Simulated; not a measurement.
# LaNi2B2C (I4/mmm): reference runs

Reference runs on LaNi2B2C: the cell as given and a disturbed copy.

Everything below comes from runs of the program. Logs are shortened: lines on timing, memory, paths and dates and some standing lists are left out, and cuts for length are marked.

## Step 1: The crystal as given

The structure is tetragonal, space group I4/mmm (No. 139). The conventional cell has a = 3.778 Å, b = 3.778 Å, c = 9.818 Å, α = 90.00°, β = 90.00°, γ = 90.00°. La (site symmetry 4/mmm) is surrounded by 4 C at 2.67 Å and 8 B at 3.06 Å. Ni (site symmetry -4m2) has 4 B at 2.12 Å as nearest neighbours. C (site symmetry 4/mmm) has 2 B at 1.49 Å as nearest neighbours. Around B (site symmetry 4mm) lie 1 C at 1.49 Å.

The cell comes from a database or a generator and needn't be the stable form of this composition.

## Step 2: Single point, PBE, collinear spin, ferromagnetic start

Contents of input.yaml:

```yaml
crystal:
  lattice:
    - [-1.889204, 1.889204, 4.909195]
    - [1.889204, -1.889204, 4.909195]
    - [1.889204, 1.889204, -4.909195]
  atoms:
    - { symbol: La, position: [0.0, 0.0, 0.0] }
    - { symbol: Ni, position: [0.25, 0.75, 0.5], spin: 1.0 }
    - { symbol: Ni, position: [0.75, 0.25, 0.5], spin: 1.0 }
    - { symbol: C, position: [0.5, 0.5, 0.0] }
    - { symbol: B, position: [0.651872, 0.651872, 0.0] }
    - { symbol: B, position: [0.348128, 0.348128, 0.0] }
hamiltonian:
  xc: pbe
  pseudopotentials: { kind: paw }
magnetization:
  spin_polarized: true
kpoints:
  mp_grid: { grid: [10, 10, 10] }
scf:
  occupations: { method: fermi_dirac, width: 0.05 }
output:
  forces: true
  stress: true
  eigenvalues: true
```

Potentials or basis: built-in PAW.

On the command line:

```bash
$ dft run input.yaml --threads 2 --pin off --max-ram 5120MiB --backend cpu --events-out ev --progress --plain --runs-dir out
```

What it wrote:

```text
Warning: RAYON_NUM_THREADS=2 ignored (pool sized by the plan → 2); use --threads N
basis.fft_grid_basis auto: the FFT boxes are laid along the combinations [[1, 0, 1], [0, 1, 1], [0, 0, 1]] of the cell's own vectors, 3.778, 3.778 and 5.589 Å long. The dense box has 27×27×40 points. Along the cell's own vectors, as sized, it would have 40×40×40, 2.19 times as many. Of the 16 symmetry operations that the crystal satisfies within crystal.symmetry.tolerance (time reversal apart; of a slab, those that keep its plane) the dense box along the cell's own vectors carries 16, and the one as laid loses 12 of those. basis.fft_grid_basis: typed keeps the cell's own vectors: state it where this run's energies or levels are differenced outside the engine with another run's, or held beside a run that keeps those vectors.
Engine: dft, x86_64-unknown-linux-gnu
Pseudopotentials: kind: paw
Pseudopotential: La, paw, valence charge 11, recommended cutoff 420 eV (normal), La.paw
Pseudopotential: Ni, paw, valence charge 18, recommended cutoff 420 eV (normal), Ni.paw
Pseudopotential: C, paw, valence charge 4, recommended cutoff 420 eV (normal), C.paw
Pseudopotential: B, paw, valence charge 3, recommended cutoff 420 eV (normal), B.paw
Functional definition: PBE
  parameter kappa = 0.804
  parameter beta = 0.06672455060314922
  exchange = pbe_x(kappa = kappa, mu = beta*pi^2/3)
  correlation = pbe_c(beta = beta)
Crystal: 6 atoms, lattice volume = 70.085 Å³
Basis set: ecut = 420 eV, 1357 PW (Γ), FFT grids on a1+a3, a2+a3, a3, exchange–correlation on 54×54×80 points (8 copies of the dense FFT grid, shifted against one another)
Bands: 36, of which v1, the nominal top of the filled ones, is band 29 counted from 1 (28 counted from 0)
Symmetry: 16 space group operations
Space group: I4/mmm (ITA 139), of the structure as read, at distance tolerance 4.1e-5 Å
Magnetic group: BNS 139.531 (UNI 1191), of the structure as read, at distance tolerance 4.1e-5 Å
k-points: 102 of 1000
Non-local potential: La, projectors of the file, l = 0: 3, l = 1: 2, l = 2: 2, l = 3: 3
Non-local potential: Ni, projectors of the file, l = 0: 3, l = 1: 2, l = 2: 3, l = 3: 1
Non-local potential: C, projectors of the file, l = 0: 2, l = 1: 2, l = 2: 1
Non-local potential: B, projectors of the file, l = 0: 2, l = 1: 2, l = 2: 1
PAW form: soft (Blöchl's): semilocal exchange-correlation on the pseudo side does not see the compensation charge
PAW one-centre angular grid: La, 590 points (default); XC on 64 Gauss nodes
PAW one-centre angular grid: Ni, 590 points (default); XC on 64 Gauss nodes
PAW one-centre angular grid: C, 110 points (default); XC on 64 Gauss nodes
PAW one-centre angular grid: B, 110 points (default); XC on 64 Gauss nodes
Initial density: superposition of atomic densities (chi_scale 0.1, normalization cell, long waves kept (reshape's long-wave potential 0.00 eV rms))
Starting moments: Σ|m| = 2 μB on 2 of 6 sites
Initial wavefunctions: pseudopotential atomic-orbital guess
Functional: x = pbe(κ = 0.804, μ = 0.2195149727645171), c = pbe(β = 0.06672455060314922)
SCF iter   1: F=—  HF=-18498.847195 eV  |F-HF|=—  |Δ(HF+E_count)|=         —  Δρ=1.46e-1 (↑1.46e-1 ↓5.47e-2)  dr2=2.60e1  dr2_m=1.79e0  M=0.409 μB ∫|m|=0.766 μB  β_m=0.30  ethr=3.10e-3  ⟨swp⟩=5.2  Hψ=25781  notcnv=0
Mixer restart at iter 1: flushing history
preconditioner: auto → Kerker (q_TF=auto, 2.636 Å⁻¹)  [metal: Δε(μ)=0.010 eV  Ē_g=7.811 eV  σ=0.050 eV  W_gap=0.05  n_scr=24 (ndim 8)  ℏωp=27.7 eV  f_vac=0.000  D(μ)=3.12/eV (n_scr^D=32)]
spin=Collinear: Kerker preconditioning applied to the charge; magnetization (m = ρ↑ − ρ↓) channel mixes plain (no charge-response kernel on spin).
SCF iter   2: F=—  HF=-18492.021153 eV  |F-HF|=—  |Δ(HF+E_count)|=    6.83e0  Δρ=6.87e-2 (↑2.79e-2 ↓6.87e-2)  dr2=2.40e0  dr2_m=9.55e-1  M=0.453 μB ∫|m|=0.649 μB  β_m=0.30  ethr=3.10e-3  ⟨swp⟩=3.6  Hψ=18849  notcnv=0  defer=179
SCF iter   3: F=—  HF=-18492.995854 eV  |F-HF|=—  |Δ(HF+E_count)|=   9.75e-1  Δρ=4.04e-2 (↑2.81e-2 ↓4.04e-2)  dr2=9.24e-1  dr2_m=5.75e-1  M=0.414 μB ∫|m|=0.605 μB  β_m=0.55  ethr=3.10e-3  ⟨swp⟩=2.1  Hψ=12613  notcnv=0  defer=262
SCF iter   4: F=—  HF=-18494.564544 eV  |F-HF|=—  |Δ(HF+E_count)|=    1.57e0  Δρ=4.14e-2 (↑7.16e-3 ↓4.14e-2)  dr2=1.27e0  dr2_m=2.13e-1  M=0.120 μB ∫|m|=0.240 μB  β_m=0.34  ethr=1.62e-3  ⟨swp⟩=2.5  Hψ=12105  notcnv=0  defer=268
SCF iter   5: F=—  HF=-18494.966926 eV  |F-HF|=—  |Δ(HF+E_count)|=   4.02e-1  Δρ=9.21e-3 (↑9.21e-3 ↓4.63e-3)  dr2=3.56e-2  dr2_m=2.34e-2  M=0.030 μB ∫|m|=0.094 μB  β_m=0.62  ethr=1.62e-3  ⟨swp⟩=3.1  Hψ=12977  notcnv=0  defer=311
SCF iter   6: F=—  HF=-18494.955402 eV  |F-HF|=—  |Δ(HF+E_count)|=   1.15e-2  Δρ=2.78e-3 (↑2.78e-3 ↓2.32e-3)  dr2=1.05e-2  dr2_m=3.15e-3  M=0.008 μB ∫|m|=0.036 μB  β_m=0.81  ethr=6.24e-5  ⟨swp⟩=2.2  Hψ=11712  notcnv=0  defer=325
SCF iter   7: F=—  HF=-18494.953526 eV  |F-HF|=—  |Δ(HF+E_count)|=   1.88e-3  Δρ=7.64e-4 (↑7.64e-4 ↓3.57e-4)  dr2=3.74e-4  dr2_m=1.43e-4  M=0.003 μB ∫|m|=0.008 μB  β_m=0.86  ethr=1.84e-5  ⟨swp⟩=2.1  Hψ=11471  notcnv=0  defer=326
SCF iter   8: F=—  HF=-18494.953516 eV  |F-HF|=—  |Δ(HF+E_count)|=   1.01e-5  Δρ=3.43e-4 (↑2.27e-4 ↓3.43e-4)  dr2=1.90e-4  dr2_m=2.97e-6  M=0.001 μB ∫|m|=0.001 μB  β_m=0.93  ethr=6.56e-7  ⟨swp⟩=2.0  Hψ=12965  notcnv=0  defer=326
SCF iter   9: F=—  HF=-18494.953492 eV  |F-HF|=—  |Δ(HF+E_count)|=   2.41e-5  Δρ=3.71e-5 (↑2.90e-5 ↓3.71e-5)  dr2=2.65e-6  dr2_m=3.77e-8  M=-0.000 μB ∫|m|=0.000 μB  β_m=0.96  ethr=3.33e-7  ⟨swp⟩=2.1  Hψ=9013  notcnv=0  defer=326
SCF iter  10: F=—  HF=-18494.953495 eV  |F-HF|=—  |Δ(HF+E_count)|=   3.30e-6  Δρ=1.90e-5 (↑8.30e-6 ↓1.90e-5)  dr2=4.37e-7  dr2_m=3.25e-8  M=-0.000 μB ∫|m|=0.000 μB  β_m=0.98  ethr=4.65e-9  ⟨swp⟩=2.1  Hψ=12527  notcnv=0  defer=326
SCF iter  11: F=—  HF=-18494.953495 eV  |F-HF|=—  |Δ(HF+E_count)|=   3.11e-8  Δρ=6.48e-6 (↑6.48e-6 ↓2.58e-6)  dr2=5.88e-8  dr2_m=3.38e-9  M=-0.000 μB ∫|m|=0.000 μB  β_m=0.99  ethr=7.67e-10  ⟨swp⟩=2.0  Hψ=10948  notcnv=0  defer=326
SCF iter  12: F=—  HF=-18494.953495 eV  |F-HF|=—  |Δ(HF+E_count)|=   8.97e-9  Δρ=4.71e-6 (↑4.71e-6 ↓3.62e-6)  dr2=4.55e-8  dr2_m=1.99e-10  M=-0.000 μB ∫|m|=0.000 μB  β_m=1.00  ethr=1.03e-10  ⟨swp⟩=1.2  Hψ=7410  notcnv=0  defer=326
SCF iter  13: F=-18494.953495 eV  HF=-18494.953495 eV  |F-HF|=4.10e-9  |Δ(HF+E_count)|=  7.06e-10  Δρ=1.44e-6 (↑1.44e-6 ↓1.14e-6)  dr2=4.46e-9  dr2_m=1.47e-11  M=-0.000 μB ∫|m|=0.000 μB  ethr=7.98e-11  ⟨swp⟩=8.9  Hψ=28834  notcnv=0
SCF 1 converged in 13 iterations: F = -18494.953495 eV  dr2 = 4.46e-9
WARN: the starting moments were not kept: the SCF closed with an absolute magnetisation of 6.3e-6 μB, where they sum to 2 μB in size (2 sites). That is at most 0.1 of that sum. Measured as dr2_m measures the in/out step, that magnetisation stands 3.5e-11 eV from none, at or under the dr2_threshold of 1.0e-7 eV: it is no larger than a step whose dr2_m would equal this threshold. The system may hold no moment; this SCF shows only that its start led to no more than that. To try another start: raise the starting moments (crystal.atoms[].spin, magnetization.per_species, magnetization.initial_magnetization, or on a non-collinear deck that types none of these the spinor_matrix: blocks that start its atoms; where the total moment is fixed, keep their sum and leave initial_magnetization as it is; typed ones take the place of any that the run laid by itself, positive ones on a crystal's lanthanoids without a Hubbard term where scf.initial_density.shell_occupations: [] is typed) or, if the notice of its spin-set hold's release reads "site moments contracting" or "site moments show no strong build", lengthen the hold (scf.mixing.spin_hold: { on: { confirm: 4 } }). Each may lead to a state that holds a moment. A second SCF, from the converged charge density, with the starting moments and any scf.initial_density.shell_occupations laid on it anew, would have followed, and was not run: the deck does not ask for one (magnetization.retry_lost_moments is false, the default). To let it run, set magnetization.retry_lost_moments: true and run the deck again, where that key's refused combinations let it; where memory then withholds it, that run's warning says so.
SCF converged after 13 iterations
Magnetization: -0.0000 μB (28.5000 up, 28.5000 down)
Absolute magnetization: 0.0000 μB (∫|ρ↑−ρ↓|, with the PAW one-centre terms)
Spin contamination: 0.0000 ħ² per cell (⟨S²⟩ above its minimum at these occupations)
Per-site moments (μB) at R_I (Å): [(7.769850080450321e-8, 1.102091891541919), (-2.2903906514285705e-6, 0.8747864604093035), (-2.2903906512170914e-6, 0.8747864604093035), (2.80705063281766e-7, 0.6150946420080001), (-6.007129577121255e-8, 0.6150946420080001), (-6.007129572634982e-8, 0.6150946420080001)]
Free energy (F): -18494.953495 eV
Harris-Foulkes:  -18494.953495 eV  (|F-HF|=4.10e-9)
Internal energy: -18494.935642 eV  (E = F + TS)
E sigma→0 (E₀):  -18494.944568 eV
Entropy (-TS):   -0.017853 eV (-2.976 meV/atom)
Fermi energy:    14.573005 eV
--- Per-component energies (eV) ---
  E_band       = -629.811693
  E_kinetic    = 948.436246
  E_local      = -9726.685379  (includes V_loc(G=0)·N_el)
  E_nonlocal   = 1418.076101
  E_hartree    = 4182.944474
  E_xc         = -423.488133
  E_vxc        = -505.107888  (∫ρ·V_xc dr)
  E_paw        = -8934.527919  (= ΣΔE_a)
  E_vpaw       = -1130.412434  (= ΣTr[D̂ρ^β])
  E_aug_tail   = 0.000967  (compensation charges beyond the density's cutoff)
  E_ewald      = -5959.691998
  E_smearing   = -0.017853  (= −TS)
  E_closure    = -0.000000  (closes the sum)
  Σ components = -18494.953495   (vs F -18494.953495, Δ=0.00e0)
--- Forces (eV/Å), atoms counted from 1 ---
  atom   1  La     0.00000000     0.00000000    -0.00000000
  atom   2  Ni     0.00000000    -0.00000000     0.00000000
  atom   3  Ni     0.00000000     0.00000000     0.00000000
  atom   4  C      0.00000000     0.00000000    -0.00000000
  atom   5  B      0.00000000     0.00000000     0.04144761
  atom   6  B      0.00000000     0.00000000    -0.04144761
  max |Σ_I F_I| component: 1.33e-17 eV/Å
--- Stress (GPa, compression-positive) ---
        1.359780      -0.000000       0.000000
       -0.000000       1.359780       0.000000
        0.000000       0.000000       1.304273
  P = ⅓ Tr σ = 1.3413 GPa (13.413 kbar)
--- Band table (eV; the first three rows and the last of 204) ---
  k-point 0 ↑: bands = ["-88.7618", "-88.7532", "-49.2414", "-49.2414", "-49.1924", "-49.1924", "-49.0518", "-49.0418", "-17.3463", "-1.3654", "-0.9654", "-0.9654", "1.5841", "6.3011", "6.4062", "10.0656", "10.8041", "10.8041", "11.4667", "12.1403", "12.1403", "12.5566", "12.8489", "13.3256", "13.4305", "13.4305", "13.4345", "13.4345", "13.9011", "14.0138", "16.7158", "17.1006", "17.5937", "17.6155", "17.7121", "17.7121"]
  k-point 1 ↑: bands = ["-88.7614", "-88.7536", "-49.2420", "-49.2363", "-49.1976", "-49.1920", "-49.0514", "-49.0423", "-17.3312", "-1.3368", "-1.2395", "-1.0439", "2.0022", "6.3236", "6.4739", "10.1340", "10.3650", "10.8431", "11.5780", "11.6915", "12.1936", "12.4871", "12.8303", "13.0922", "13.1630", "13.1966", "13.3322", "13.4587", "14.1376", "14.7233", "16.5257", "17.2658", "17.6123", "17.6269", "17.6707", "17.6728"]
  k-point 2 ↑: bands = ["-88.7603", "-88.7547", "-49.2434", "-49.2229", "-49.2113", "-49.1908", "-49.0501", "-49.0435", "-17.2920", "-1.6493", "-1.2654", "-1.2427", "2.6276", "6.1746", "6.9183", "9.7261", "10.3456", "10.7430", "10.9709", "11.7423", "12.1629", "12.2473", "12.7359", "12.9106", "13.0446", "13.0883", "13.2561", "13.4953", "14.2943", "15.7550", "15.9340", "17.5121", "17.5327", "17.5538", "17.6299", "17.7189"]
  k-point 101 ↓: bands = ["-88.7618", "-88.7532", "-49.2414", "-49.2414", "-49.1924", "-49.1924", "-49.0518", "-49.0418", "-17.3423", "-1.5765", "-0.9649", "-0.9649", "1.8123", "5.3048", "8.9470", "9.2349", "10.9669", "10.9669", "11.1986", "11.1986", "11.4782", "12.1183", "13.2444", "13.3261", "13.4828", "13.4828", "13.8183", "13.9011", "15.1737", "15.7637", "15.7637", "16.9689", "17.5509", "17.5509", "17.6280", "17.6315"]
```

Wall time 12 s (2 threads of INTEL XEON PLATINUM 8581C at 2.30GHz (Emerald Rapids), shared host); peak memory 0.72 GiB.

Results:

```
Free energy            : -18494.9535 eV
Pressure               : 1.3 GPa
Largest force          : 0.041 eV/Å
Band gap on the k mesh : none (metal or under the smearing width)
Net moment             : 0.00 μB per cell
Absolute moment        : 0.00 μB per cell
```

Forces in eV/Å, atoms in the order of the input:
```
La   0.000  0.000  0.000
Ni   0.000  0.000  0.000
Ni   0.000  0.000  0.000
C    0.000  0.000  0.000
B    0.000  0.000  0.041
B    0.000  0.000 -0.041
```

Levels at points of the mesh, in eV from the Fermi level:
Spin up:
```csv
k point,band 25,band 26,band 27,band 28,band 29,band 30,band 31,band 32
"(0.00, 0.00, 0.00)",-1.14,-1.14,-1.14,-1.14,-0.67,-0.56,2.14,2.53
"(0.00, 0.00, -0.50)",-1.44,-1.41,-1.41,-1.40,-0.76,-0.24,1.04,2.23
"(0.00, -0.50, 0.00)",-2.05,-1.83,-1.66,-1.35,1.03,1.70,1.95,2.64
"(-0.50, -0.50, -0.50)",-1.09,-1.09,-0.75,-0.67,0.60,1.19,1.19,2.40
```
Spin down:
```tsv
k point	band 24	band 25	band 26	band 27	band 28	band 29	band 30	band 31	band 32	band 33
(0.00, 0.00, 0.00)	-1.25	-1.14	-1.14	-1.14	-1.14	-0.67	-0.56	2.14	2.53	3.02
(0.00, 0.00, -0.50)	-1.96	-1.44	-1.41	-1.41	-1.40	-0.76	-0.24	1.04	2.23	2.89
(0.00, -0.50, 0.00)	-2.06	-2.05	-1.83	-1.66	-1.35	1.03	1.70	1.95	2.64	2.93
(-0.50, -0.50, -0.50)	-1.25	-1.09	-1.09	-0.75	-0.67	0.60	1.19	1.19	2.40	2.98
```

Caveat: the starting moments weren't kept. The run has no spin-orbit coupling, so splittings on La are missing.

## Step 3: Single point, PBE, collinear spin, ferromagnetic start (atoms moved at random, drawn with an rms of 0.05 Å)

Contents of input.yaml:

```yaml
crystal:
  lattice:
    - [-1.889204, 1.889204, 4.909195]
    - [1.889204, -1.889204, 4.909195]
    - [1.889204, 1.889204, -4.909195]
  atoms:
    - { symbol: La, position: [0.006129, 0.01796, 0.021628] }
    - { symbol: Ni, position: [0.267781, 0.746638, 0.511913], spin: 1.0 }
    - { symbol: Ni, position: [0.740488, 0.25116, 0.49594], spin: 1.0 }
    - { symbol: C, position: [0.511663, 0.497268, 0.018696] }
    - { symbol: B, position: [0.6553, 0.669072, 0.011085] }
    - { symbol: B, position: [0.33802, 0.343062, -0.019369] }
hamiltonian:
  xc: pbe
  pseudopotentials: { kind: paw }
magnetization:
  spin_polarized: true
kpoints:
  mp_grid: { grid: [10, 10, 10] }
scf:
  occupations: { method: fermi_dirac, width: 0.05 }
output:
  forces: true
  stress: true
  eigenvalues: true
```

Potentials or basis: built-in PAW.

On the command line:

```bash
$ dft run input.yaml --threads 2 --pin off --max-ram 5120MiB --backend cpu --events-out ev --progress --plain --runs-dir out
```

Run time: 1.8 min. Hardware: 2 threads of INTEL XEON PLATINUM 8581C at 2.30GHz (Emerald Rapids), shared host; peak memory 1.9 GiB.

Results (log left out):

| Item | Value |
| --- | --- |
| Free energy | -18494.7414 eV |
| Pressure | 2.0 GPa |
| Largest force | 3.377 eV/Å |
| Band gap on the k mesh | none (metal or under the smearing width) |
| Net moment | 0.00 μB per cell |
| Absolute moment | 0.00 μB per cell |

Forces on the atoms (eV/Å):
```
La  -0.452  0.076  0.010
Ni   0.181 -0.646 -0.050
Ni   0.081  0.291  0.195
C    0.307 -0.337  3.346
B   -0.331  0.387 -1.699
B    0.214  0.229 -1.802
```

Stress tensor (GPa, compression positive):
```
 2.02 -0.12  0.39
-0.12  2.07  0.26
 0.39  0.26  1.87
```

Levels at points of the mesh, in eV from the Fermi level:
Spin up:
```csv
k point,band 26,band 27,band 28,band 29,band 30,band 31
"(0.00, 0.00, 0.00)",-1.21,-1.03,-0.98,-0.69,-0.48,2.21
"(0.00, 0.00, -0.50)",-1.45,-1.39,-1.35,-0.73,-0.25,1.03
"(0.00, -0.50, 0.00)",-1.85,-1.70,-1.34,1.04,1.64,2.03
"(0.00, -0.50, -0.50)",-1.84,-1.61,-1.30,1.05,1.78,1.93
"(-0.50, 0.00, 0.00)",-1.83,-1.65,-1.38,1.05,1.59,1.94
"(-0.50, 0.00, -0.50)",-1.84,-1.69,-1.27,1.01,1.63,2.05
"(-0.50, -0.50, 0.00)",-1.43,-1.38,-1.34,-0.73,-0.26,1.02
"(-0.50, -0.50, -0.50)",-1.09,-0.74,-0.70,0.58,1.13,1.17
```
Spin down:
```
              k point  band 26  band 27  band 28  band 29  band 30  band 31
   (0.00, 0.00, 0.00)    -1.21    -1.03    -0.98    -0.69    -0.48     2.21
  (0.00, 0.00, -0.50)    -1.45    -1.39    -1.35    -0.73    -0.25     1.03
  (0.00, -0.50, 0.00)    -1.85    -1.70    -1.34     1.04     1.64     2.03
 (0.00, -0.50, -0.50)    -1.84    -1.61    -1.30     1.05     1.78     1.93
  (-0.50, 0.00, 0.00)    -1.83    -1.65    -1.38     1.05     1.59     1.94
 (-0.50, 0.00, -0.50)    -1.84    -1.69    -1.27     1.01     1.63     2.05
 (-0.50, -0.50, 0.00)    -1.43    -1.38    -1.34    -0.73    -0.26     1.02
(-0.50, -0.50, -0.50)    -1.09    -0.74    -0.70     0.58     1.13     1.17
```

Caveat: the starting moments weren't kept. Spin-orbit coupling is left out, which matters for the levels of La.
